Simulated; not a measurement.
The system is Ta2Se.

```
Ta Se
1.0
     3.37500    0.00000    0.00000
     0.00000    3.37500    0.00000
     0.00000    0.00000    9.83200
Ta Se
4 2
Direct
  0.00000 0.50000 0.92240
  0.50000 0.00000 0.07760
  0.00000 0.50000 0.24470
  0.50000 0.00000 0.75530
  0.00000 0.50000 0.63350
  0.50000 0.00000 0.36650
```

| Property | Result |
| --- | --- |
| Program | unnamed code |
| Task | relaxation of cell and atoms |
| Functional | PBEsol |
| Dispersion | D3(BJ) |
| Potentials or basis | built-in PAW |
| Cutoff | 420 eV (not typed: the program's choice for these potentials) |
| k mesh | 8 × 8 × 3 |
| Occupations | fermi-dirac, width 0.05 eV |
| Spin | no spin polarisation |

At the start: volume 18.67 Å³/atom.

**Question.** How do energy, volume and symmetry change on relaxing?

**Answer.** It ends after 7 steps and the volume is 17.24 Å³/atom (-7.6 %); space group P4/nmm (No. 129, to 0.05 Å).

Step by step:
```
step  energy change (eV)  largest force (eV/Å)  volume (Å³)
   1              0.0000                0.1559       111.99
   2             -0.1690                0.1200       106.48
   3             -0.1985                0.2038       103.42
   4             -0.2020                0.0462       103.45
   5             -0.2024                0.0086       103.45
   6             -0.2024                0.0024       103.45
   7             -0.2007                0.0024       103.45
```

Final structure:
```yaml
crystal:
  lattice:
    - [3.32667, 0.00000, 0.00000]
    - [0.00000, 3.32667, 0.00000]
    - [0.00000, 0.00000, 9.34799]
  atoms:
    - { symbol: Ta, position: [0.00000, 0.50000, 0.91981] }
    - { symbol: Ta, position: [0.50000, 0.00000, 0.08019] }
    - { symbol: Ta, position: [0.00000, 0.50000, 0.25583] }
    - { symbol: Ta, position: [0.50000, 0.00000, 0.74417] }
    - { symbol: Se, position: [0.00000, 0.50000, 0.61965] }
    - { symbol: Se, position: [0.50000, 0.00000, 0.38035] }
```

Caveat: the plane-wave basis is chosen anew once the cell has moved, so the energies of steps on either side of that aren't comparable; pairwise dispersion overbinds metals, which lowers pressure and volume; the PAW data sets come from PBE, with cores solved anew for the run's functional, which leaves a small shift of forces and pressure.

Time and hardware: the PBEsol+D3(BJ) cell relaxation behind this (6 atoms in its input) took 96 s of wall time on 2 threads of Intel Xeon at 2.5 GHz (Skylake/Cascade Lake), with a peak memory of 0.51 GiB. The command was `dft run input.yaml --threads 2 --pin off --max-ram 5632MiB --backend cpu --events-out ev --progress --plain --runs-dir out`. The host was shared with other jobs. The program was a development build.
